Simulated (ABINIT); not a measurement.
# GaP (P6_3mc) in ABINIT: settings compared

The runs below take GaP through band structure, with LDA, HCTH407.

All numbers are computed with ABINIT 10.8.3 (patched build); they aren't measurements. Logs are shortened: lines on timing, memory, paths and dates and some standing lists are left out, and cuts for length are marked. The log counts tension as positive stress, the text compression.

### Step 1. The structure

It takes space group P6_3mc (No. 186, hexagonal). The conventional cell has a = 3.842 Å, b = 3.842 Å, c = 6.333 Å, α = 90.00°, β = 90.00°, γ = 120.00°. Ga (site symmetry 3m) has 4 P at 2.36 to 2.37 Å as nearest neighbours. P (site symmetry 3m) has 4 Ga at 2.36 to 2.37 Å as nearest neighbours.

Measurements of this composition are mostly on another form, of space group No. 216.

### Step 2. Band structure, LDA

The input, run.abi:

```
# Datasets: ground state, then fixed potential
ndtset 2

# Pseudopotentials
pp_dirpath "./"
pseudos "Ga.LDA_PW-JTH.xml, P.LDA_PW-JTH.xml"

# Structure
acell 3*1.0 Angstrom
rprim
     3.8417188846     0.0000000000     0.0000000000
    -1.9208594423     3.3270261483     0.0000000000
     0.0000000000     0.0000000000     6.3329327300
ntypat 2
znucl 31 15
natom 4
typat 1 1 2 2
xred
     0.3333333333     0.6666666667     0.0000544900
     0.6666666667     0.3333333333     0.5000544900
     0.3333333333     0.6666666667     0.3739455100
     0.6666666667     0.3333333333     0.8739455100

# Plane-wave basis
ecut 20.0
pawecutdg 40.0

# Exchange and correlation
ixc 7

# Bands and occupations
occopt 3
tsmear 0.00183747

# SCF cycle
nstep 100

# Output
iomode 3
prtwf 0
prteig 0
prtebands 0
prtden1 1

# Dataset 1
kptopt1 1
ngkpt1 8 8 4
nshiftk1 1
shiftk1 0.0 0.0 0.0
nband1 22
tolvrs1 1.0e-9

# Dataset 2: bands along G-M-K-G-A-L-H-A
iscf2 -2
getden2 1
nband2 26
nbdbuf2 2
tolwfr2 1.0e-12
kptopt2 -7
ndivsm2 5
prteig2 1
kptbounds2
     0.0000000000     0.0000000000     0.0000000000
     0.5000000000     0.0000000000     0.0000000000
     0.3333333333     0.3333333333     0.0000000000
     0.0000000000     0.0000000000     0.0000000000
     0.0000000000     0.0000000000     0.5000000000
     0.5000000000     0.0000000000     0.5000000000
     0.3333333333     0.3333333333     0.5000000000
     0.0000000000     0.0000000000     0.5000000000
```

Potentials or basis: JTH PAW LDA v2.0.

Started as:

```
$ abinit run.abi > log 2>&1
```

run.abo:

```text
.Version 10.8.3 of ABINIT
 DATASET    1 : space group P6_3 m c (#186); Bravais hP (primitive hexag.)
================================================================================
 Values of the parameters that define the memory need for DATASET  1.
     intxc =       0    ionmov =       0      iscf =      17    lmnmax =      18
     lnmax =       6     mgfft =      50  mpssoang =       3    mqgrid =    3408
     natom =       4  nloc_mem =       2    nspden =       1   nspinor =       1
    nsppol =       1      nsym =      12    n1xccc =       1    ntypat =       2
    occopt =       3   xclevel =       1
       mpw =        2358          nfft =       45000          nkpt =          30
 PAW method is used; the additional fine FFT grid is defined by:
   mgfftf=        72    nfftf =    145800
================================================================================
================================================================================

 DATASET    2 : space group P6_3 m c (#186); Bravais hP (primitive hexag.)
================================================================================
 Values of the parameters that define the memory need for DATASET  2.
     intxc =       0    ionmov =       0      iscf =      -2    lmnmax =      18
     lnmax =       6     mgfft =      50  mpssoang =       3    mqgrid =    3408
     natom =       4  nloc_mem =       2    nspden =       1   nspinor =       1
    nsppol =       1      nsym =      12    n1xccc =       1    ntypat =       2
    occopt =       3   xclevel =       1
       mpw =        2382          nfft =       45000          nkpt =          58
 PAW method is used; the additional fine FFT grid is defined by:
   mgfftf=        72    nfftf =    145800
================================================================================
================================================================================

--------------------------------------------------------------------------------
------------- Echo of variables that govern the present computation ------------
--------------------------------------------------------------------------------
 -outvars: echo values of preprocessed input variables --------
            acell      1.8897261259E+00  1.8897261259E+00  1.8897261259E+00 Bohr
              amu      6.97230000E+01  3.09737620E+01
             ecut      2.00000000E+01 Hartree
           getden1          0
           getden2          1
             iscf1         17
             iscf2         -2
                       outvar_i_n : Printing only first  50 k-points.
[... 932 lines left out ...]

 ----iterations are completed or convergence reached----

 Mean square residual over all n,k,spin=   55.100E-14; max=  99.985E-14
 reduced coordinates (array xred) for    4 atoms
       0.333333333333      0.666666666667      0.000054490000
       0.666666666667      0.333333333333      0.500054490000
       0.333333333333      0.666666666667      0.373945510000
       0.666666666667      0.333333333333      0.873945510000

 cartesian coordinates (angstrom) at end:
    1     -0.00000000000000     2.21801743220000     0.00034508150446
    2      1.92085944230000     1.10900871610000     3.16681144650446
    3     -0.00000000000000     2.21801743220000     2.36817175951554
    4      1.92085944230000     1.10900871610000     5.53463812451554
 length scales=  1.889726125908  1.889726125908  1.889726125908 bohr
              =  1.000000000000  1.000000000000  1.000000000000 angstroms
 Eigenvalues (hartree) for nkpt=  58  k points:
 kpt#   1, nband= 26, wtk=  1.00000, kpt=  0.0000  0.0000  0.0000 (reduced coord)
  -0.35562   -0.35278   -0.35259   -0.35259   -0.35207   -0.35207   -0.34954   -0.34954
  -0.34880   -0.34880   -0.27389   -0.19778   -0.06072    0.14431    0.14431    0.18360
   0.19048    0.19048    0.23439    0.24994    0.32075    0.32075    0.33461    0.39018
   0.39018    0.48343
 kpt#   2, nband= 26, wtk=  1.00000, kpt=  0.0500  0.0000  0.0000 (reduced coord)
  -0.35565   -0.35276   -0.35266   -0.35256   -0.35204   -0.35204   -0.34956   -0.34954
  -0.34882   -0.34879   -0.27282   -0.19690   -0.06010    0.13423    0.14218    0.17870
   0.18270    0.18916    0.24345    0.25830    0.31878    0.32325    0.33761    0.38924
   0.39397    0.46920
 kpt#   3, nband= 26, wtk=  1.00000, kpt=  0.1000  0.0000  0.0000 (reduced coord)
  -0.35573   -0.35295   -0.35264   -0.35248   -0.35194   -0.35193   -0.34960   -0.34953
  -0.34889   -0.34877   -0.26961   -0.19426   -0.05835    0.11207    0.13641    0.15508
   0.17868    0.18534    0.26005    0.27278    0.31705    0.33015    0.34498    0.38912
   0.40487    0.44955
 kpt#   4, nband= 26, wtk=  1.00000, kpt=  0.1500  0.0000  0.0000 (reduced coord)
  -0.35585   -0.35331   -0.35253   -0.35235   -0.35178   -0.35176   -0.34966   -0.34951
[... 259 lines left out ...]
  -0.35445   -0.35445   -0.35225   -0.35225   -0.35220   -0.35220   -0.34923   -0.34923
  -0.34912   -0.34912   -0.24113   -0.24113    0.03879    0.03879    0.13644    0.13644
   0.15587    0.15587    0.28827    0.28827    0.33804    0.33804    0.36562    0.36562
   0.41097    0.41097
 kpt#  57, nband= 26, wtk=  1.00000, kpt=  0.0303  0.0303  0.5000 (reduced coord)
  -0.35430   -0.35430   -0.35234   -0.35234   -0.35233   -0.35233   -0.34916   -0.34916
  -0.34913   -0.34913   -0.24443   -0.24443    0.04007    0.04007    0.15536    0.15536
   0.16220    0.16220    0.27144    0.27144    0.34564    0.34564    0.35332    0.35332
   0.41353    0.41353
 kpt#  58, nband= 26, wtk=  1.00000, kpt=  0.0000  0.0000  0.5000 (reduced coord)
  -0.35424   -0.35424   -0.35237   -0.35237   -0.35237   -0.35237   -0.34914   -0.34914
  -0.34914   -0.34914   -0.24554   -0.24554    0.04030    0.04030    0.16431    0.16431
   0.16431    0.16431    0.26291    0.26291    0.34940    0.34940    0.34940    0.34940
   0.41333    0.41333

== END DATASET(S) ==============================================================
================================================================================

 -outvars: echo values of variables after computation  --------
            acell      1.8897261259E+00  1.8897261259E+00  1.8897261259E+00 Bohr
           etotal1    -1.7207775249E+02
            fcart1    -2.2253889954E-28 -1.2848289355E-28 -1.5554149795E-04
                       7.4179633179E-29  4.2827631184E-29 -1.5554149795E-04
                       1.4835926636E-28  8.5655262367E-29  1.5554149795E-04
                       0.0000000000E+00  0.0000000000E+00  1.5554149795E-04
            rprim      3.8417188846E+00  0.0000000000E+00  0.0000000000E+00
                      -1.9208594423E+00  3.3270261483E+00  0.0000000000E+00
                       0.0000000000E+00  0.0000000000E+00  6.3329327300E+00
           strten1     9.4859582737E-05  9.4859582613E-05  9.4887596570E-05
                       0.0000000000E+00  0.0000000000E+00  0.0000000000E+00
           xangst     -4.9342428020E-17  2.2180174322E+00  3.4508150446E-04
                       1.9208594423E+00  1.1090087161E+00  3.1668114465E+00
                      -4.9342428020E-17  2.2180174322E+00  2.3681717595E+00
                       1.9208594423E+00  1.1090087161E+00  5.5346381245E+00
             xred      3.3333333333E-01  6.6666666667E-01  5.4490000000E-05
                       6.6666666667E-01  3.3333333333E-01  5.0005449000E-01
                       3.3333333333E-01  6.6666666667E-01  3.7394551000E-01
                       6.6666666667E-01  3.3333333333E-01  8.7394551000E-01
 Calculation completed.
```

It took 69 s on 1 thread of AMD EPYC 9R14 (Zen 4), shared host; peak memory 0.15 GiB.

What came out:

| Property | Result |
| --- | --- |
| Free energy | -4682.4742 eV |
| Pressure | -2.8 GPa |
| Largest force | 0.008 eV/Å |
| Band gap on the k mesh | 1.19 eV, direct |
| Band gap along the path | 1.19 eV, direct |
| Valence electrons inside the program's atomic spheres | Ga 11.10; P 1.58 |

Forces in eV/Å, atoms in the order of the input:
```
Ga   0.000  0.000 -0.008
Ga   0.000  0.000 -0.008
P    0.000  0.000  0.008
P    0.000  0.000  0.008
```

Levels at the corners of the path, in eV from the valence-band top:
```csv
point,band 15,band 16,band 17,band 18,band 19,band 20,band 21,band 22
Γ,-1.26,-0.19,0.00,0.00,1.19,1.62,3.54,3.54
M,-4.26,-2.78,-2.52,-1.22,1.37,2.72,3.68,4.54
K,-4.75,-3.17,-3.17,-2.91,2.06,4.88,4.88,6.67
Γ,-1.26,-0.19,0.00,0.00,1.19,1.62,3.54,3.54
A,-0.71,-0.71,-0.71,-0.71,1.97,1.97,4.32,4.32
L,-2.21,-2.21,-2.13,-2.13,1.52,1.52,2.92,2.92
H,-4.02,-4.02,-1.76,-1.76,2.34,2.34,4.67,4.67
A,-0.71,-0.71,-0.71,-0.71,1.97,1.97,4.32,4.32
```

As with any semilocal functional, this LDA gap is likely too small.

### Step 3. Band structure, HCTH407

Edit run.abi of step 2 so:

```diff
@@ -5,10 +5,10 @@
 pp_dirpath "./"
-pseudos "Ga.LDA_PW-JTH.xml, P.LDA_PW-JTH.xml"
+pseudos "Ga.GGA_PBE-JTH.xml, P.GGA_PBE-JTH.xml"
 
 # Structure
-acell 3*1.0 Angstrom
+acell 7.2597965397 7.2597965398 11.9675084254
 rprim
-     3.8417188846     0.0000000000     0.0000000000
-    -1.9208594423     3.3270261483     0.0000000000
-     0.0000000000     0.0000000000     6.3329327300
+     1.0000000000     0.0000000000     0.0000000000
+    -0.5000000000     0.8660254038     0.0000000000
+     0.0000000000     0.0000000000     1.0000000000
 ntypat 2
@@ -24,3 +24,3 @@
 # Plane-wave basis
-ecut 20.0
+ecut 544.227725 eV
 pawecutdg 40.0
@@ -28,3 +28,3 @@
 # Exchange and correlation
-ixc 7
+ixc 27
 
@@ -32,3 +32,3 @@
 occopt 3
-tsmear 0.00183747
+tsmear 0.05 eV
 
@@ -42,2 +42,3 @@
 prtebands 0
+enunit 1
 prtden1 1
```

Potentials or basis: JTH PAW PBE v2.0.

Started as:

```
$ abinit run.abi > log 2>&1
```

Run time: 90 s. Hardware: 1 thread of AMD EPYC 9R14 (Zen 4), shared host; peak memory 0.17 GiB.

Results (log left out):

```yaml
Free_energy: -4706.8539 eV
Pressure: 2.9 GPa
Band_gap_on_the_k_mesh: 1.68 eV, direct
Band_gap_along_the_path: 1.68 eV, direct
Valence_electrons_inside_the_program's_atomic_spheres: Ga 11.10; P 1.59
```

Levels at the corners of the path, in eV from the valence-band top:
```
point  band 14  band 15  band 16  band 17  band 18  band 19  band 20  band 21  band 22  band 23
    Γ    -1.19    -1.19    -0.17     0.00     0.00     1.68     2.16     3.86     3.86     4.23
    M    -5.53    -4.00    -2.64    -2.30    -1.16     1.92     3.14     4.15     4.86     6.09
    K    -5.99    -4.43    -2.96    -2.96    -2.73     2.71     5.08     5.08     7.16     7.16
    Γ    -1.19    -1.19    -0.17     0.00     0.00     1.68     2.16     3.86     3.86     4.23
    A    -3.87    -0.67    -0.67    -0.67    -0.67     2.44     2.44     4.62     4.62     4.62
    L    -6.52    -2.09    -2.09    -2.02    -2.02     2.05     2.05     3.39     3.39     7.11
    H    -6.53    -3.74    -3.74    -1.68    -1.68     2.77     2.77     5.24     5.24     6.54
    A    -3.87    -0.67    -0.67    -0.67    -0.67     2.44     2.44     4.62     4.62     4.62
```

Caveat: the PAW data sets were made with another functional, which shifts forces and pressure a little.

(Continued in part 2 of 2.)
